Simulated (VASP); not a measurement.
# Projectors in real space: 12 tests in VASP, exchange constants from collinear orders

In 12 series on 10 materials only this choice changed; each option is compared with the first row's run of the same material. Wanted: order energies within 2 meV per magnetic atom.

| Projectors in real space | Runs | Within half of the tolerance | Further off | No result | Median time against the first row |
|---|---|---|---|---|---|
| no | 12 | 12 | 0 | 0 | 1 |
| Auto | 12 | 12 | 0 | 0 | 2.03 |

Times are compared on one kind of processor with the same number of cores, for runs of at least five seconds.

Among the options that agree in at least nine runs of ten, no other saves much time. All of them give the same answer within the tolerance, so only the time decides.

Materials: CrO₂, EuO, EuS, Fe, FePt, MnO, MnO₂, MnS, Ni, NiO.

Cost: 12 timed runs behind this (inputs of 8 to 24 atoms) took 24 min to 4.8 h of wall time each (median 1.7 h), on 4 to 8 MPI ranks of various Intel Xeon processors. The hosts were shared with other jobs, which can slow a run.
